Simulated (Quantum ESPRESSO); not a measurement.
WO3 under changes of volume

One of the cells (13.785 Å³/atom); the others are scaled copies at fixed shape and fractional positions:

```
CELL_PARAMETERS angstrom
3.80620 0.00000 0.00000
0.00000 3.80620 0.00000
0.00000 0.00000 3.80620
ATOMIC_POSITIONS crystal
W 0.00000 0.00000 0.00000
O 0.50000 0.00000 0.00000
O 0.00000 0.50000 0.00000
O 0.00000 0.00000 0.50000
```

The cell comes from a database or a generator and needn't be the stable form of this composition.

```yaml
Program: Quantum ESPRESSO 7.5
Functional: PBE
Potentials_or_basis: SSSP 1.3 efficiency PBE
Cutoff: 748 eV
Density_cutoff: 5987 eV
k_mesh: 7 × 7 × 7
Occupations: fermi-dirac, width 0.05 eV
Spin: no spin polarisation
```

```csv
volume (Å³/atom),energy over the lowest point (meV/atom),pressure (GPa),gap on the mesh (eV)
12.958,75.94,23.2,0.81
13.234,41.56,16.4,0.78
13.510,18.20,10.4,0.74
13.785,4.67,5.0,0.71
14.061,0.00,0.1,0.68
14.337,3.28,-4.2,0.65
14.612,?,?,?
```

Q: What does the run at 14.612 Å³/atom give?

A: Energy over the lowest point 13.66 meV/atom; pressure -8.1 GPa; gap on the mesh 0.63 eV.

Worked out: A Birch-Murnaghan fit of order 3 (a polynomial in V^(-2/3)) to the other rows has its minimum at 14.08 Å³/atom with B0 = V·E''(V) = 234 GPa and B' = 4.4. It gives 13.70 meV/atom at 14.612 Å³/atom, against the run's 13.66, and -dE/dV = -8.0 GPa, against -8.1. A straight line through the other rows of the gap, of slope -1.6 eV per unit of ln V, extrapolates to 0.62 eV, against the run's 0.63.

Energies are extrapolated to zero smearing.

Caveats: spin-orbit coupling is left out, which moves the levels of the heavy elements; an odd mesh through Γ misses points on the zone boundary, where band edges often lie.

Cost: 7 timed runs behind this (PBE single point; inputs of 4 atoms) took 36 to 44 s of wall time each (median 42 s), on one thread of Arm Neoverse V1. Launch command: `OMP_NUM_THREADS=1 pw.x -in pw.in > pw.out`. The hosts were shared with other jobs, which can slow a run.
